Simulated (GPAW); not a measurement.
The system is Ti.

```
CELL_PARAMETERS angstrom
0.00000 2.03000 2.03000
2.03000 0.00000 2.03000
2.03000 2.03000 0.00000
ATOMIC_POSITIONS crystal
Ti 0.00000 0.00000 0.00000
```

This isn't the form of Ti at room conditions, which is hcp.

- Program: GPAW 26.7.0
- Task: relaxation of cell and atoms
- Functional: PBEsol
- Dispersion: D3(BJ)+ATM
- Potentials or basis: PAW data sets generated in the run's folder for this functional
- Cutoff: 600 eV
- Basis: pw
- k mesh: 11 × 11 × 11
- Occupations: fermi-dirac, width 0.05 eV
- Spin: no spin polarisation

At the start: pressure -5.9 GPa; volume 16.73 Å³/atom.

Problem. Where does the relaxation end?

Solution. Over 3 steps the energy falls by 11.7 meV/atom and the volume is 15.88 Å³/atom (-5.1 %); space group Fm-3m (No. 225, to 0.05 Å).

Step by step:
```tsv
step	energy change (eV)	largest force (eV/Å)	pressure (GPa)	volume (Å³)
1	0.0000	0.0000	-5.87	16.73
2	-0.0100	0.0000	-3.00	16.30
3	-0.0117	0.0000	0.14	15.88
```

Final structure:
```xyz
1
Lattice="0.0000 1.9949 1.9949 1.9949 0.0000 1.9949 1.9949 1.9949 0.0000" Properties=species:S:1:pos:R:3 pbc="T T T"
Ti    0.0000    0.0000    0.0000
```

Caveat: the real-space grid changes only in steps as the cell moves; pairwise dispersion overbinds metals, which lowers pressure and volume.

Timing: the GPAW run behind this took 24 s (wall time) on one thread of Arm Neoverse V2. The host was shared with other jobs.
